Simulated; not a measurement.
The system is Zn2SeS.

```
CELL_PARAMETERS angstrom
3.90929 0.00000 0.00000
0.00000 3.90929 0.00000
0.00000 0.00000 5.52212
ATOMIC_POSITIONS crystal
Se 0.00000 0.00000 0.50000
Zn 0.00000 0.50000 0.23694
Zn 0.50000 0.00000 0.76306
S 0.50000 0.50000 0.00000
```

The cell comes from a database or a generator and needn't be the stable form of this composition.

Base run:

```yaml
Program: an electronic-structure code
Functional: PBEsol
Potentials_or_basis: built-in PAW
Cutoff: 420 eV
Density_cutoff: 1680 eV
k_mesh: 7 × 7 × 5
Occupations: fermi-dirac, width 0.05 eV
Spin: no spin polarisation
```

Its results: band gap on the k mesh 1.49 eV, direct; pressure -1.2 GPa; largest force 0.006 eV/Å.

Question: After a change of settings the same cell gave: band gap on the k mesh 2.17 eV, direct; pressure 0.0 GPa; largest force 0.007 eV/Å. Which change was it?
A. functional from PBEsol to LDA
B. functional from PBEsol to r2SCAN; cutoff from 420 eV to 500 eV; density cutoff from 1680 eV to 2000 eV
C. spin from no spin polarisation to spin-orbit coupling, no magnetisation; potential files from those of the base run to others of the same set

Answer: B.

r2SCAN gives the wider gap, since meta-GGAs in the generalised Kohn-Sham scheme recover part of the derivative discontinuity.

Caveats: the PAW data sets come from PBE, with cores solved anew for the run's functional, which leaves a small shift of forces and pressure.

Not every run made on this cell is shown here.

Wall-clock times with 4 atoms in the input: PBEsol band structure, 22 s on one thread; LDA band structure, 24 s on 2 threads; r2SCAN band structure, 33 s on 2 threads; PBEsol band structure with spin-orbit coupling, 76 s on 2 threads. They ran on Arm Neoverse V1 or Intel Xeon at 2.3 GHz. The times give a sense of scale, and aren't a controlled comparison. The hosts were shared, and the program was a development build.
